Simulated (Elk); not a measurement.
# PbO (Litharge) (P4/nmm) in Elk: band structure with TB-mBJ

Aim: the band structure of PbO (Litharge) with TB-mBJ.

All numbers are computed with Elk 11.2.3 (patched build); they aren't measurements. Logs are shortened: lines on timing, memory, paths and dates and some standing lists are left out, and cuts for length are marked.

### 1 The structure

Symmetry: P4/nmm, No. 129, tetragonal system. The conventional cell has a = 3.990 Å, b = 3.990 Å, c = 5.010 Å, α = 90.00°, β = 90.00°, γ = 90.00°. Pb (site symmetry 4mm) is surrounded by 4 O at 2.33 Å. O (site symmetry -4m2) has 4 Pb at 2.33 Å as nearest neighbours.

### 2 Band structure, TB-mBJ

Contents of elk.in:

```
tasks
  0
  21

xctype
  100 208 12

rgkmax
  8.0

gmaxvr
  14.0

lmaxapw
  9

lmaxo
  8

nrmtscf
  1.5

nempty
  8

epsengy
  1e-05

maxscl
  80

stype
  3

swidth
  0.001837466

metagga
  .true.

plot1d
  8 80
  0.0 0.0 0.0
  0.0 0.5 0.0
  0.5 0.5 0.0
  0.0 0.0 0.0
  0.0 0.0 0.5
  0.0 0.5 0.5
  0.5 0.5 0.5
  0.0 0.0 0.5

sppath
  './'

avec
  7.54000723726 0.00000000000 0.00000000000
  0.00000000000 7.54000723726 0.00000000000
  0.00000000000 0.00000000000 9.46752788438

atoms
  2
  'Pb.in'
  2
  0.5000000000 0.0000000000 0.7600000000   0.000 0.000 0.000
  0.0000000000 0.5000000000 0.2400000000   0.000 0.000 0.000
  'O.in'
  2
  0.5000000000 0.5000000000 0.0000000000   0.000 0.000 0.000
  0.0000000000 0.0000000000 0.0000000000   0.000 0.000 0.000

ngridk
  7 7 6
```

Contents of Pb.in:

```
 'Pb'                                       : spsymb
 'lead'                                     : spname
  -82.0000                                  : spzn
   377702.4943                              : spmass
  0.220863E-06    2.5600    53.2955    700    : rminsp, rmt, rmaxsp, nrmt
  24                                        : nstsp
   1   0   1   2.00000  T                   : nsp, lsp, ksp, occsp, spcore
   2   0   1   2.00000  T
   2   1   1   2.00000  T
   2   1   2   4.00000  T
   3   0   1   2.00000  T
   3   1   1   2.00000  T
   3   1   2   4.00000  T
   3   2   2   4.00000  T
   3   2   3   6.00000  T
   4   0   1   2.00000  T
   4   1   1   2.00000  T
   4   1   2   4.00000  T
   4   2   2   4.00000  T
   4   2   3   6.00000  T
   4   3   3   6.00000  T
   4   3   4   8.00000  T
   5   0   1   2.00000  T
   5   1   1   2.00000  T
   5   1   2   4.00000  T
   5   2   2   4.00000  F
   5   2   3   6.00000  F
   6   0   1   2.00000  F
   6   1   1   1.00000  F
   6   1   2   1.00000  F
   1                                        : apword
    0.1500   0  F                           : apwe0, apwdm, apwve
   0                                        : nlx
   5                                        : nlorb
   0   2                                    : lorbl, lorbord
    0.1500   0  F                           : lorbe0, lorbdm, lorbve
    0.1500   1  F
   1   2                                    : lorbl, lorbord
    0.1500   0  F                           : lorbe0, lorbdm, lorbve
    0.1500   1  F
   2   2                                    : lorbl, lorbord
    0.1500   0  F                           : lorbe0, lorbdm, lorbve
    0.1500   1  F
   2   2                                    : lorbl, lorbord
    0.1500   0  F                           : lorbe0, lorbdm, lorbve
   -0.7322   0  T
   0   2                                    : lorbl, lorbord
    0.1500   0  F                           : lorbe0, lorbdm, lorbve
   -0.4439   0  T
```

Contents of O.in:

```
 'O'                                        : spsymb
 'oxygen'                                   : spname
  -8.00000                                  : spzn
   29165.12205                              : spmass
  0.707107E-06    1.6400    30.4661    300    : rminsp, rmt, rmaxsp, nrmt
   4                                        : nstsp
   1   0   1   2.00000  T                   : nsp, lsp, ksp, occsp, spcore
   2   0   1   2.00000  F
   2   1   1   2.00000  F
   2   1   2   2.00000  F
   1                                        : apword
    0.1500   0  F                           : apwe0, apwdm, apwve
   0                                        : nlx
   3                                        : nlorb
   0   2                                    : lorbl, lorbord
    0.1500   0  F                           : lorbe0, lorbdm, lorbve
    0.1500   1  F
   1   2                                    : lorbl, lorbord
    0.1500   0  F                           : lorbe0, lorbdm, lorbve
    0.1500   1  F
   0   2                                    : lorbl, lorbord
    0.1500   0  F                           : lorbe0, lorbdm, lorbve
   -0.8727   0  T
```

Potentials or basis: APW+lo.

Launch:

```sh
$ OMP_NUM_THREADS=4 elk
```

INFO.OUT:

```text
┌─────────────────────────┐
│ Elk code version 11.2.3 │
└─────────────────────────┘

All units are atomic (Hartree, Bohr, etc.)

┌─────────────────────────────────────────────────┐
│ Ground-state run starting from atomic densities │
└─────────────────────────────────────────────────┘

Lattice vectors :
   7.540007237       0.000000000       0.000000000
   0.000000000       7.540007237       0.000000000
   0.000000000       0.000000000       9.467527884

Reciprocal lattice vectors :
  0.8333129014       0.000000000       0.000000000
   0.000000000      0.8333129014       0.000000000
   0.000000000       0.000000000      0.6636563825

Unit cell volume      :    538.2451415
Brillouin zone volume :   0.4608498885

Muffin-tin inner radius fraction :   0.1000000000E-01

Nuclei treated as point charges

Species : 1 (Pb)
 parameters loaded from : Pb.in
 name : lead
 nuclear charge    :   -82.00000000
 electronic charge :    82.00000000
 atomic mass :    377702.4943
 muffin-tin radius :    2.560000000
 number of radial points in muffin-tin :   2097
 inner part over the whole radius :   0.9953282730E-02
 number on inner part of muffin-tin    :   1384
 approximate nuclear radius :   0.1047603524E-03
 number of mesh points to nuclear radius :    534
 atomic positions (lattice), magnetic fields (Cartesian) :
  1 :   0.25000000  0.25000000  0.26000000    0.00000000  0.00000000  0.00000000
  2 :  -0.25000000 -0.25000000 -0.26000000    0.00000000  0.00000000  0.00000000

Species : 2 (O)
 parameters loaded from : O.in
 name : oxygen
 nuclear charge    :   -8.000000000
 electronic charge :    8.000000000
 atomic mass :    29165.12205
 muffin-tin radius :    1.640000000
 number of radial points in muffin-tin :    897
 inner part over the whole radius :   0.9975128949E-02
 number on inner part of muffin-tin    :    582
 approximate nuclear radius :   0.5115538663E-04
 number of mesh points to nuclear radius :    188
 atomic positions (lattice), magnetic fields (Cartesian) :
  1 :   0.25000000 -0.25000000  0.50000000    0.00000000  0.00000000  0.00000000
  2 :  -0.25000000  0.25000000  0.50000000    0.00000000  0.00000000  0.00000000

Total number of atoms per unit cell :    4
Total muffin-tin volume :    177.5055141
 ratio of muffin-tin to unit cell volume :   0.3297856319

Spin treatment :
 spin-unpolarised

Number of Bravais lattice symmetries :   16
Number of crystal symmetries         :   16
Crystal has inversion symmetry
Real symmetric eigensolver will be used

k-point grid :      7     7     6
k-point offset :    0.000000000       0.000000000       0.000000000
k-point set is reduced with full crystal symmetry group
Total number of k-points :       40

Muffin-tin radius times maximum |G+k| :    8.000000000
 using average radius
Maximum |G+k| for APW functions       :    3.809523810
Maximum (1/2)|G+k|²                   :    7.256235828
Maximum |G| for potential and density :    16.00000000
Constant for pseudocharge density :   10
 order of it for each species :   17  17
 order of it for pair densities of each species (exact exchange by exxq0 0: 19) :   17   7
Radial integration step length :    1

G-vector grid sizes :     40    40    49
Number of G-vectors :    37233

Maximum angular momentum used for
 APW functions            :    9
 outer part of muffin-tin :    8
 inner part of muffin-tin :    2

Total nuclear charge    :   -180.0000000
Total core charge       :    140.0000000
Total valence charge    :    40.00000000
Total excess charge     :    0.000000000
Total electronic charge :    180.0000000

Effective Wigner radius, rₛ :   0.8937299968

Number of empty states         :     32
Total number of valence states :     53
Total number of core states    :    140

Third-order local-orbitals added for an l without core states : T
Total number of local-orbitals :     46

Using Libxc version 7.0.0
Exchange-correlation functional :    100   208    12
 mgga_x_tb09; lda_c_pw
 gradient requirement :    6
 meta-GGA
 potential-only functional

Smearing type :    3
[... 16 lines left out ...]

Energies :
 Fermi                       :    -0.77521006273452
 sum of occupied eigenvalues :     -26988.868040189
 electron kinetic            :      50145.495235146
 core electron kinetic       :      49717.814535196
 Coulomb                     :     -91316.664880957
 Coulomb potential           :     -74234.331699267
 nuclear-nuclear             :     -3125.6746784235
 electron-nuclear            :     -102186.02512573
 Madelung                    :     -54199.499031323
 xc potential                :     -2900.0315760686
 exchange                    :      0.0000000000000
 correlation                 :      0.0000000000000
 electron entropic           :    -0.44855708116004E-11
 total energy                :     -41171.169645810

Density of states at Fermi energy :   0.5443547450E-07
 (states/Hartree/unit cell)

Estimated indirect band gap :   0.4282212448
 from k-point 10 to k-point 34
Estimated direct band gap   :   0.4360173537
 at k-point 34

Charges :
 core                        :    140.0000000
 valence                     :    40.00000000
 interstitial                :    1.917822200
 muffin-tins (core leakage)
  species : 1 (Pb)
   atom 1                    :    79.87278737     (  0.7814448072E-03)
   atom 2                    :    79.87278737     (  0.7814448072E-03)
  species : 2 (O)
   atom 1                    :    9.168301527     ( -0.6698733124E-08)
   atom 2                    :    9.168301527     ( -0.6698733124E-08)
 total in muffin-tins        :    178.0821778
 total calculated charge     :    179.9977938
 total charge                :    180.0000000
 error                       :   0.2206219282E-02

Tran-Blaha '09 constant c :    1.637880636

┌─────────────────┐
│ Loop number : 2 │
└─────────────────┘

Energies :
 Fermi                       :    -0.75848522362604
 sum of occupied eigenvalues :     -26973.108292527
 electron kinetic            :      49637.707490453
 core electron kinetic       :      49239.587659101
 Coulomb                     :     -91299.202591304
 Coulomb potential           :     -74230.168233678
 nuclear-nuclear             :     -3125.6746784235
 electron-nuclear            :     -102155.34127936
 Madelung                    :     -54184.118474465
 xc potential                :     -2380.6475493028
 exchange                    :      0.0000000000000
 correlation                 :      0.0000000000000
 electron entropic           :    -0.44868181331019E-11
 total energy                :     -41661.495100851

Density of states at Fermi energy :   0.5444670748E-07
 (states/Hartree/unit cell)

Estimated indirect band gap :   0.4221825869
 from k-point 10 to k-point 34
Estimated direct band gap   :   0.4298780842
 at k-point 34

Charges :
 core                        :    140.0000000
 valence                     :    40.00000000
 interstitial                :    1.957718175
 muffin-tins (core leakage)
  species : 1 (Pb)
   atom 1                    :    79.87446813     (  0.8033767771E-03)
   atom 2                    :    79.87446813     (  0.8033767771E-03)
  species : 2 (O)
   atom 1                    :    9.146672783     ( -0.6326571267E-08)
   atom 2                    :    9.146672783     ( -0.6326571267E-08)
 total in muffin-tins        :    178.0422818
 total calculated charge     :    179.9977477
 total charge                :    180.0000000
 error                       :   0.2252255531E-02

Tran-Blaha '09 constant c :    1.633157421

RMS change in Kohn-Sham potential (target) :    2822.267328     (   1000000.000    )
Absolute change in total energy (target)   :    490.3254550     (  0.1000000000E-05)

[... 33 loops left out; their totals and residuals stand in TOTENERGY.OUT and RMSDVS.OUT ...]

┌──────────────────┐
│ Loop number : 36 │
└──────────────────┘

Energies :
 Fermi                       :     0.25206118170275
 sum of occupied eigenvalues :     -25999.417586387
 electron kinetic            :      48934.116851632
 core electron kinetic       :      48644.063806782
 Coulomb                     :     -90143.291947280
 Coulomb potential           :     -73845.056093191
 nuclear-nuclear             :     -3125.6746784235
 electron-nuclear            :     -100236.06599134
 Madelung                    :     -53220.763900684
 xc potential                :     -1088.4783448282
 exchange                    :      0.0000000000000
 correlation                 :      0.0000000000000
 electron entropic           :    -0.17579828709255E-10
 total energy                :     -41209.175095647

Density of states at Fermi energy :   0.2599103158E-06
 (states/Hartree/unit cell)

Estimated indirect band gap :   0.6762344489E-01
 from k-point 1 to k-point 10
Estimated direct band gap   :   0.1103472266
 at k-point 1

Charges :
 core                        :    140.0000000
 valence                     :    40.00000000
 interstitial                :    5.859699966
 muffin-tins (core leakage)
  species : 1 (Pb)
   atom 1                    :    79.72123962     (  0.3471150827E-02)
   atom 2                    :    79.72123962     (  0.3471150827E-02)
  species : 2 (O)
   atom 1                    :    7.348910398     (  0.2593627202E-07)
   atom 2                    :    7.348910398     (  0.2593627202E-07)
 total in muffin-tins        :    174.1403000
 total calculated charge     :    179.9925483
 total charge                :    180.0000000
 error                       :   0.7451730140E-02

Tran-Blaha '09 constant c :    1.323715090

RMS change in Kohn-Sham potential (target) :   0.2424859499E-02 (   1000000.000    )
Absolute change in total energy (target)   :   0.7537892088E-07 (  0.1000000000E-05)

Convergence targets achieved

┌──────────────────┐
│ Loop number : 37 │
└──────────────────┘

Energies :
 Fermi                       :     0.25206115486007
 sum of occupied eigenvalues :     -25999.417578432
 electron kinetic            :      48934.116827787
 core electron kinetic       :      48644.063783156
 Coulomb                     :     -90143.291921194
 Coulomb potential           :     -73845.056068862
 nuclear-nuclear             :     -3125.6746784235
 electron-nuclear            :     -100236.06596390
 Madelung                    :     -53220.763886763
 xc potential                :     -1088.4783373569
 exchange                    :      0.0000000000000
 correlation                 :      0.0000000000000
 electron entropic           :    -0.17579822541316E-10
 total energy                :     -41209.175093406

Density of states at Fermi energy :   0.2599102152E-06
 (states/Hartree/unit cell)

Estimated indirect band gap :   0.6762344676E-01
 from k-point 1 to k-point 10
Estimated direct band gap   :   0.1103472428
 at k-point 1

Charges :
 core                        :    140.0000000
 valence                     :    40.00000000
 interstitial                :    5.859700046
 muffin-tins (core leakage)
  species : 1 (Pb)
   atom 1                    :    79.72123958     (  0.3471150817E-02)
   atom 2                    :    79.72123958     (  0.3471150817E-02)
  species : 2 (O)
   atom 1                    :    7.348910397     (  0.2593675252E-07)
   atom 2                    :    7.348910397     (  0.2593675252E-07)
 total in muffin-tins        :    174.1403000
 total calculated charge     :    179.9925483
 total charge                :    180.0000000
 error                       :   0.7451730171E-02

Tran-Blaha '09 constant c :    1.323715088

┌──────────────────────────────┐
│ Self-consistent loop stopped │
└──────────────────────────────┘

Warning : core states of species 1 leak from the muffin-tin :   0.3471150817E-02

Wrote STATE.OUT
```

Run time: 4.8 min. Hardware: 4 threads of Arm Neoverse V2, shared host; peak memory 0.54 GiB.

Results:

- Band gap on the k mesh: 1.84 eV, indirect (least direct gap 3.00 eV)
- Band gap along the path: 1.62 eV, indirect (least direct gap 2.92 eV)

Levels at the corners of the path, in eV from the valence-band top:
```csv
point,band 18,band 19,band 20,band 21,band 22,band 23
Γ,-1.87,-1.87,0.00,3.00,5.84,5.84
X,-3.11,-1.74,-1.74,3.88,3.88,7.03
M,-1.73,-1.29,-1.29,1.62,1.62,5.85
Γ,-1.87,-1.87,0.00,3.00,5.84,5.84
Z,-1.89,-1.89,-1.14,2.89,4.41,4.41
R,-3.09,-1.15,-1.15,3.49,3.49,6.67
A,-2.23,-1.30,-1.30,3.69,3.69,5.41
Z,-1.89,-1.89,-1.14,2.89,4.41,4.41
```

Caveat: this is a model potential without an energy functional, so only levels have meaning; spin-orbit coupling is left out, which as a rule narrows the gap of such compounds by several tenths of an eV; the mesh misses the band edges, which the band path finds closer together; some core charge leaks from the spheres.
